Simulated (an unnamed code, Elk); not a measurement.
**Ti: near-edge spectrum at the Ti L2,3 edge**

```xyz
1
Lattice="-1.6410 1.6410 1.6410 1.6410 -1.6410 1.6410 1.6410 1.6410 -1.6410" Properties=species:S:1:pos:R:3 pbc="T T T"
Ti    0.0000    0.0000    0.0000
```

The structure is an experimental refinement, used without relaxation.

Computed with Elk 11.2.3 with local patches, DFT, PBE, all-electron APW+lo, Dirac cores, scalar-relativistic bands with second-variational spin-orbit coupling.

Numerical set-up: a Γ-centred 12×12×12 k mesh, Fermi–Dirac smearing of 0.272 eV, R·Kmax = 8 on the mean sphere radius, lmax = 10, no spin polarisation; the unnamed code's LAPW agrees with Elk's plain run of this crystal in finding no gap (where the two part, Elk's levels and gaps are left out); second-variational spin–orbit splittings of p shells run somewhat low.

The Ti 2p shell is put among the bands by a local orbital, and Im ε is summed over dipole transitions between independent particles: no core hole and no many-body shifts, Lorentzian width 0.27 eV, then smoothed by a Gaussian of σ = 0.45 eV. The mean is that of the xx, yy and zz components. Energies count from the threshold (the core level to the lowest empty state), 436 eV on the Kohn–Sham scale; measured edges lie higher. Transitions from the deeper spin–orbit partner start 5.7 eV higher, and overlap the range shown. Heights depend on the basis, and the smearing of the occupations adds weight just under the threshold. Peak positions grow less certain, by 1 to 2 eV, past some 12 eV over an onset, and fine ripples come from the finite k mesh.

(1) Where do the distinct peaks (prominence of 5 units or more within the range shown) of the orientation-averaged spectrum lie (height, with the largest as 100)?

(2) Tabulate the spectrum, scaled to 100 at the maximum of the mean.

Answers

(1) 2.8 eV (100), 8.8 eV (64), 14.9 eV (22).

(2) 
| E − threshold (eV) | mean |
| --- | --- |
| -1.4 | 4 |
| -0.9 | 10 |
| -0.3 | 20 |
| 0.2 | 30 |
| 0.8 | 33 |
| 1.3 | 38 |
| 1.9 | 58 |
| 2.4 | 88 |
| 3.0 | 100 |
| 3.5 | 78 |
| 4.1 | 49 |
| 4.6 | 33 |
| 5.2 | 29 |
| 5.7 | 29 |
| 6.3 | 28 |
| 6.8 | 26 |
| 7.4 | 31 |
| 7.9 | 46 |
| 8.5 | 63 |
| 9.0 | 60 |
| 9.6 | 44 |
| 10.1 | 32 |
| 10.7 | 25 |
| 11.2 | 22 |
| 11.8 | 19 |
| 12.3 | 16 |
| 12.9 | 15 |
| 13.4 | 15 |
| 14.0 | 17 |
| 14.5 | 21 |
| 15.1 | 22 |
| 15.6 | 20 |
| 16.2 | 17 |
| 16.7 | 15 |
| 17.3 | 14 |
| 17.8 | 13 |

Wall times: unnamed code, 7.4 s, on one thread (processor not recorded). The unnamed code was a development build.
